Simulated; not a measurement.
# MnGa4: experiment and calculation

**What was measured.**

From “Antiferromagnetic ground state in the MnGa4 intermetallic compound”, 2018, arxiv:1802.03256, for a powder of MnGa4 at 300 K: lattice constant a 5.59618 ± 0.00006 Å.

The runs below are set against these values where they give the same quantity.

Computed with DFT PBEsol, scalar-relativistic, plane waves, PAW.

Plane waves to 420 eV, a k mesh through Γ of 10×10×10 on the computed 5-atom cell and Gaussian smearing (0.10 eV); collinear spin from starting moments 0.62 0 0 0 0 μB.

Relaxed structure, symmetry kept:

```xyz
5
Lattice="-2.7548 2.7548 2.7548 2.7548 -2.7548 2.7548 2.7548 2.7548 -2.7548" Properties=species:S:1:pos:R:3 pbc="T T T"
Mn    0.0000    0.0000    0.0000
Ga    1.3774    1.3774   -1.3774
Ga    1.3774   -1.3774    1.3774
Ga   -1.3774    1.3774    1.3774
Ga    1.3774    1.3774    1.3774
```

- Space group: Im-3m (No. 229)
- Volume per atom: 16.72 Å³
- Formation energy from the elements' standard states (uncorrected): -0.178 eV/atom
- Kohn–Sham band gap: none (metal)
- Density of states at the Fermi level: 2.05 states/eV per cell
- Löwdin character within 0.5 eV of the Fermi level: Mn 3d 51 %, Ga 4p 44 %
- Bulk modulus: 105 GPa
- Its pressure derivative: 4.7
- Bader charges (e): Mn (1 in the cell) -0.15, Ga (4 in the cell) 0.04
- Total moment: 0.53 μB per cell
- Site moments (μB; atoms counted from 1 over the whole cell): Mn (atom 1) 0.56

Only this magnetic start was tried.

Measured lattice constant a of MnGa4: 5.59618 Å (300 K; powder; the paper above). This calculation gives 5.510 Å (-1.5 %). The calculation is for 0 K without zero-point motion.

Cost: 8 of the runs behind this (inputs of 4 to 29 atoms) took 4.8 s to 2.5 min of wall time each (median 47 s), on 1 to 8 threads of AMD EPYC 7R43 (Zen 3) or Arm Neoverse V2 (where recorded). For example: PBEsol single point (4 runs), 43 to 47 s each on one thread; PBEsol cell relaxation, 56 s on 2 threads. The times give a sense of scale, and aren't a controlled comparison. Some hosts were shared with other jobs. The program was a development build.
